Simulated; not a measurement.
Strain and the gap of SrHI (P4/nmm)

A 6-atom cell of SrHI started from a crystallographic database with hydrogen sites as listed, relaxed with r2SCAN+rVV10 in a plane-wave code. Space group P4/nmm (No. 129), tetragonal; a = 4.303 Å, c = 8.375 Å in the conventional setting, 25.84 Å³ an atom. Around Sr lie 4 H at 2.51 Å and 4 I at 3.38 Å; around H lie 4 Sr at 2.51 Å and 4 I at 3.52 Å; around I lie 4 Sr at 3.38 Å and 4 H at 3.52 Å.

The axes x, y and z are those of this cell:
```
Sr H I
1.0
     4.30281    0.00000    0.00000
     0.00000    4.30281    0.00000
     0.00000    0.00000    8.37462
Sr H I
2 2 2
Direct
  0.00000 0.50000 0.15513
  0.50000 0.00000 0.84487
  0.00000 0.00000 0.00000
  0.50000 0.50000 0.00000
  0.00000 0.50000 0.66774
  0.50000 0.00000 0.33226
```

Unstrained: The PBE gap is indirect, 3.153 eV (Z to M), below the direct gap of 3.246 eV at Z. With r2SCAN the valence top lies at Z and the conduction bottom at M, 3.706 eV higher; the smallest vertical gap, at Z, is 3.737 eV. The lowest empty level at Z lies only 30 meV higher, so the place of the conduction bottom isn't settled. The HSE06 gap is indirect, 4.092 eV (Z to M), below the direct gap of 4.196 eV at Z. Meshes: PBE 6×6×4, r2SCAN 6×6×4, HSE06 4×4×2. Strains are changes of length per length. After each strain the atoms were relaxed again with r2SCAN+rVV10 in this cell and within any symmetry left, so distortions that break it or need a larger cell weren't tested; points keep the names that they have in the unstrained zone. No spin polarisation and no zero-point or thermal motion.

Changes of the least gap in eV (an overlap counts as a negative gap):

| strain | volume change (%) | space group | PBE | r2SCAN | HSE06 |
| --- | --- | --- | --- | --- | --- |
| uniaxial +0.46 % along x | +0.5 | Pmmn | -0.002 | -0.001 | -0.002 |
| biaxial -1.14 % in x and y, z held | -2.3 | P4/nmm | +0.012 | +0.001 | +0.015 |
| isotropic +5.12 % on every length | +16.2 | P4/nmm | +0.084 | +0.076 | +0.074 |

Uniaxial +0.46 % along x, other directions held. HSE06: the gap goes from 4.092 to 4.090 eV (-0.002 eV). Stress change with PBE, compression positive: xx -0.28, yy -0.08, zz -0.09 GPa.

Biaxial -1.14 % in x and y, z held. r2SCAN: the gap goes from 3.706 to 3.707 eV (+0.001 eV); the edges move from Z → M to Z; least and direct gap lie within 0.04 eV, so its kind isn't settled. HSE06: the gap goes from 4.092 to 4.107 eV (+0.015 eV). Stress change with PBE, compression positive: xx +0.96, yy +0.96, zz +0.47 GPa.

Isotropic +5.12 % on every length. HSE06: the gap goes from 4.092 to 4.166 eV (+0.074 eV). Stress change with PBE, compression positive: xx -3.30, yy -3.30, zz -1.40 GPa. For HSE06, dE_g/d ln V = 0.5 eV over this step.

Spin-orbit coupling is left out, which matters wherever the heavy atoms make up the band edges.

The meshes of the hybrids are coarse, so their gaps aren't converged to the digits shown.

Wall time of the runs with 6 atoms in the input: PBE single point (4 runs), 3.4 to 5 s each; r2SCAN single point (4 runs), 6.9 to 11 s each; HSE06 single point (4 runs), 49 to 62 s each. They ran on 4 threads of Arm Neoverse V1. Launch command: `dft run input.yaml --threads 4 --pin off --max-ram 4608MiB --backend cpu --events-out ev --progress --plain --runs-dir out`. Each time covers all that its run computed. The hosts were shared, so the times are rough. The program was a development build.
